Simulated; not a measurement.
Runs of the program on TiAg. It takes space group P4/nmm (No. 129, tetragonal). Conventional cell: a = 2.904 Å, b = 2.904 Å, c = 8.133 Å, α = 90.00°, β = 90.00°, γ = 90.00°. Around Ag (site symmetry 4mm) lie 8 Ag at 2.90 to 2.91 Å and 4 Ti at 2.93 Å. Around Ti (site symmetry 4mm) lie 8 Ti at 2.79 to 2.90 Å and 4 Ag at 2.93 Å. The cell comes from a database or a generator and needn't be the stable form of this composition.

```csv
task,level,cell,cutoff (eV),gap on the mesh (eV),pressure (GPa),relaxed volume (Å³/atom),largest force (eV/Å)
relaxation of cell and atoms,r2SCAN,relaxed,500,none,0.0,17.14,-
relaxation of cell and atoms,PBEsol,relaxed,420,none,0.0,(a),0.01
relaxation of cell and atoms,BLYP,relaxed,420,none,0.0,(b),-
single point,PBEsol,as given,420,none,-3.7,-,0.13
```

Alike in all rows: potentials or basis built-in PAW; no spin polarisation; k mesh 9 × 9 × 4; smearing fermi-dirac 0.05 eV.

Estimate the missing entries.

(a) 16.61; (b) 18.43.

Caveats: the PAW data sets come from PBE, with cores solved anew for the run's functional, which leaves a small shift of forces and pressure; the plane-wave basis is chosen anew once the cell has moved, so the energies of steps on either side of that aren't comparable (some runs); the potentials were made for another functional, which shifts forces and pressure (some runs).

A k mesh can miss the band edges, and the runs leave out spin-orbit coupling on Ag.

A gap of «none» marks a metal or a gap under the smearing width.

Not every run made on this cell is shown here.

Wall times with 4 atoms in the input: PBEsol single point, 8.4 s on one thread; PBEsol cell relaxation, 15 s on 2 threads; BLYP cell relaxation, 23 s on 2 threads; r2SCAN cell relaxation, 30 s on 2 threads. They ran on Arm Neoverse V2 or Intel Xeon at 2.3 GHz. Each time covers all that its run computed. The hosts were shared with other jobs. The program was a development build.
